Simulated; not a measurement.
The system is CrSBr.

```xyz
6
Lattice="3.5405 0.0000 0.0000 0.0000 4.7555 0.0000 0.0000 0.0000 8.3940" Properties=species:S:1:pos:R:3 pbc="T T T"
Br    1.7702    2.3777    2.8040
Br    0.0000    0.0000    5.5901
Cr    0.0000    2.3777    1.0178
Cr    1.7702    0.0000    7.3762
S     0.0000    0.0000    0.5918
S     1.7702    2.3777    7.8023
```

The cell is a database's computed one.

```yaml
Program: an electronic-structure code
Task: relaxation of cell and atoms
Functional: revPBE
Dispersion: D3(BJ)
Potentials_or_basis: built-in PAW
Cutoff: "420 eV (not typed: the program's choice for these potentials)"
k_mesh: 8 × 6 × 3
Occupations: fermi-dirac, width 0.05 eV
Spin: collinear spin, ferromagnetic start
Starting_moments: "[0.0, 0.0, 3.0, 3.0, 0.0, 0.0] μB"
```

At the start: volume 23.55 Å³/atom.

Task: Where does the relaxation end?

Result: It ends after 12 steps and the volume is 21.13 Å³/atom (-10.3 %); space group Pmmn (No. 59, to 0.05 Å); moment 6.00 μB per cell.

Step by step:
```tsv
step	energy change (eV)	largest force (eV/Å)	volume (Å³)
1	0.0000	0.1298	141.33
2	-0.0571	1.0524	129.12
3	-0.0728	0.1484	134.15
4	-0.0942	0.1989	130.82
5	-0.1095	0.1846	124.92
6	-0.1150	0.1571	125.44
7	-0.1157	0.0948	128.16
8	-0.1181	0.0469	127.01
9	-0.1186	0.0320	126.84
10	-0.1188	0.0221	126.69
11	-0.1188	0.0051	126.79
12	-0.1164	0.0054	126.79
```

Final structure:
```
Br Cr S
1.0
     3.51415    0.00000    0.00000
     0.00000    4.69043    0.00000
     0.00000    0.00000    7.69209
Br Cr S
2 2 2
Direct
  0.50000 0.50000 0.36259
  0.00000 0.00000 0.63741
  0.00000 0.50000 0.13207
  0.50000 0.00000 0.86793
  0.00000 0.00000 0.07743
  0.50000 0.50000 0.92257
```

Caveat: the plane-wave basis is chosen anew once the cell has moved, so the energies of steps on either side of that aren't comparable; only a ferromagnetic start was run, and an antiferromagnetic order may lie lower in energy; the PAW data sets come from PBE, with cores solved anew for the run's functional, which leaves a small shift of forces and pressure.

Cost: the revPBE+D3(BJ) cell relaxation behind this (6 atoms in its input) took 81 s (wall time) on 2 threads of Intel Xeon 6975P-C (Granite Rapids), with a peak memory of 0.68 GiB. Launch command: `dft run input.yaml --threads 2 --pin off --max-ram 5632MiB --backend cpu --events-out ev --progress --plain --runs-dir out`. The host was shared, and the program was a development build.
